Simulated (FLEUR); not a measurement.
# Co under changes of volume

One of the cells (10.640 Å³/atom); the others are scaled copies at fixed shape and fractional positions:

```
Co
1.0
     2.47200    0.00000    0.00000
    -1.23600    2.14081    0.00000
     0.00000    0.00000    4.02114
Co
2
Direct
  0.66667 0.33333 0.75000
  0.33333 0.66667 0.25000
```

```yaml
Program: FLEUR MaX-R8.1 (later development tree)
Functional: SCAN
Potentials_or_basis: all-electron
Basis: FLAPW
Kmax: 4.69 1/bohr
k_mesh: 12 × 12 × 7
Occupations: fermi-dirac, width 0.05 eV
Spin: collinear spin, ferromagnetic start
Starting_moments: "[2.0, 2.0] μB"
```

```csv
volume (Å³/atom),energy over the lowest point (meV/atom),moment (μB per cell)
10.002,?,?
10.215,6.27,3.45
10.640,0.00,3.55
11.066,18.00,3.58
11.279,34.95,3.59
```

Q: What does the run at 10.002 Å³/atom give?

A: Energy over the lowest point 19.60 meV/atom; moment 3.41 μB per cell.

Worked out: A Birch-Murnaghan fit of order 2 (a polynomial in V^(-2/3)) to the other rows has its minimum at 10.53 Å³/atom with B0 = V·E''(V) = 240 GPa at fixed shape and positions, which overstates the stiffness. It gives 20.31 meV/atom at 10.002 Å³/atom, against the run's 19.60. A parabola through the other rows of the moment, of slope 0.349 μB per Å³/atom there, extrapolates to 3.38 μB, against the run's 3.41.

Energies are extrapolated to zero smearing.

Caveats: the meta-GGA is that of a development version, with a GGA for the radial functions and cores and without core tails.

Timing: 5 timed runs behind this (SCAN equation of state; inputs of 2 atoms) needed 1.8 to 2.1 min of wall time each (median 1.9 min), on one thread of Arm Neoverse V1. Launch command: `inpgen -f crystal.txt -profile fastHighL; fleur_MPI`. The hosts were shared with other jobs.
